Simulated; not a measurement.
Input of a run:

The input input.yaml:

```yaml
crystal:
  lattice:
    - [0.0, 2.23455, 2.23455]
    - [2.23455, 0.0, 2.23455]
    - [2.23455, 2.23455, 0.0]
  atoms:
    - { symbol: Nb, position: [0.0, 0.0, 0.0], spin: 0.2 }
    - { symbol: C, position: [0.5, 0.5, 0.5], spin: 0.2 }
hamiltonian:
  xc: lda
  pseudopotentials: { kind: paw, accuracy: standard, xc_functional: pbe }
  hubbard:
    sites: [{ species: Nb, l: d, u_eff: 4.5 }]
    projectors: all-electron-ortho-atomic
kpoints:
  mp_grid: { grid: [10, 10, 10] }
scf:
  occupations: { method: fermi_dirac, width: 0.15 }
output:
  forces: true
  stress: true
  eigenvalues: true
  xc_energy_on_converged_density: [pbe, pbesol, rpbe, revpbe, blyp, r2scan]
accuracy: high
magnetization:
  spin_polarized: true
```

Potentials or basis: SSSP efficiency PAW.

Run with:

```sh
$ dft run input.yaml --threads 1 --pin off --max-ram 2560MiB --backend cpu --events-out ev --progress --plain --runs-dir out
```

(1) Estimate the pressure.

(2) What does it give for the band gap on the k mesh?

(3) Estimate the absolute moment.

Answers

(1) -5.9 GPa.

(2) none (metal or under the smearing width).

(3) 0.00 μB per cell.

Caveat: the magnetic or orbital state may not be the lowest; the pressure holds a Pulay correction of +0.6 GPa for the finite cutoff; the U is typed as a test and isn't derived for this compound; the starting moments weren't kept.

The run behind this (2 atoms in its input) took 9.2 s of wall time on one thread of Arm Neoverse V1, with a peak memory of 0.41 GiB. The host was shared, and the program was a development build.
